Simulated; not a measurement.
CdAg under changes of volume

One of the cells (18.961 Å³/atom); the others are scaled copies at fixed shape and fractional positions:

```xyz
2
Lattice="4.7595 0.0000 0.0000 0.0000 1.4754 2.7002 0.0000 -1.4754 2.7002" Properties=species:S:1:pos:R:3 pbc="T T T"
Cd    2.3798    0.0000    3.5673
Ag    0.0000    0.0000    1.8331
```

The cell comes from a database or a generator and needn't be the stable form of this composition.

| Property | Result |
| --- | --- |
| Program | unnamed code |
| Functional | PBE |
| Potentials or basis | built-in PAW |
| Cutoff | 420 eV (not typed: the program's choice for these potentials) |
| k mesh | 6 × 10 × 10 |
| Occupations | fermi-dirac, width 0.05 eV |
| Spin | no spin polarisation |

| volume (Å³/atom) | energy over the lowest point (meV/atom) | pressure (GPa) | largest force (eV/Å) |
| --- | --- | --- | --- |
| 17.824 | ? | ? | ? |
| 18.203 | 24.45 | 6.3 | 0.007 |
| 18.582 | 12.12 | 4.2 | 0.004 |
| 18.961 | 4.28 | 2.5 | 0.001 |
| 19.341 | 0.40 | 0.9 | 0.002 |
| 19.720 | 0.00 | -0.5 | 0.005 |
| 20.099 | 2.64 | -1.7 | 0.008 |

What does the run at 17.824 Å³/atom give?

Energy over the lowest point 41.91 meV/atom; pressure 8.6 GPa; largest force 0.010 eV/Å.

Worked out: A Birch-Murnaghan fit of order 3 (a polynomial in V^(-2/3)) to the other rows has its minimum at 19.58 Å³/atom with B0 = V·E''(V) = 70 GPa and B' = 5.8 at fixed shape and positions, which overstates the stiffness. It gives 41.91 meV/atom at 17.824 Å³/atom, against the run's 41.91, and -dE/dV = 8.6 GPa, against 8.6.

Energies are extrapolated to zero smearing.

Cost: 7 timed runs behind this (PBE single point; inputs of 2 atoms) took 12 to 20 s of wall time each (median 13 s), on one thread of Arm Neoverse N1. Launch command: `dft run input.yaml --threads 1 --pin off --max-ram 2560MiB --backend cpu --events-out ev --progress --plain --runs-dir out`. The hosts were shared, so the times are rough. The program was a development build.
